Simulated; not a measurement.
Predict the output of the script below (Python API).

The script, `inte_edit.py`:
```python
'''Keys set on an Input object, for InTe.'''

import warnings

import dft
from tabulate import tabulate

warnings.simplefilter('ignore', dft.DeckWarning)

inte = (
    dft.Lattice.fcc(6.16)
    .space_group(225)
    .atom('In', (0.0, 0.0, 0.0))
    .atom('Te', (0.5, 0.0, 0.0))
    .primitive()
)

job = (
    inte.calculation()
    .accuracy('medium')
    .occupations('Fermi-Dirac', width=150 * dft.meV)
    .functional(dft.Functional.LDA)
    .kpoints(5, 5, 5, center='gamma')
    .band_table()
)
typed = job.input()
rows = []
for value in [2, 5, 10]:
    edited = typed.set(dft.key.scf.mixing.ndim, value)
    report = dft.Session.from_dict(edited).plan().execute().report
    rows.append((value, report['free_energy_ev'], report['n_iterations'], len(report['eigenvalues_ev'][0]) if 'eigenvalues_ev' in report else 0))
print(tabulate(rows, headers=['history', 'F eV', 'iterations', 'bands listed'], floatfmt='.4f', tablefmt='pipe'))
```

Running `python inte_edit.py` prints:
```text
|   history |        F eV |   iterations |   bands listed |
|----------:|------------:|-------------:|---------------:|
|         2 | -12284.9303 |            7 |             19 |
|         5 | -12284.9303 |            6 |             19 |
|        10 | -12284.9303 |            6 |             19 |
```

The settings weren't tested for convergence. The mesh is modest for a metal, so energies can be off by several to tens of meV an atom and pressures by half a GPa or more; differences at equal mesh fare better. The smearing is wide enough that free energy and stress hold a thermal part of the electrons. The structure is a deposited one; some such entries were measured under pressure or heat, so a shift against it needn't be the functional's error alone. Finished in 3.2 s on 1 thread of Arm Neoverse V1, with other jobs on the host, peak memory 0.36 GiB.
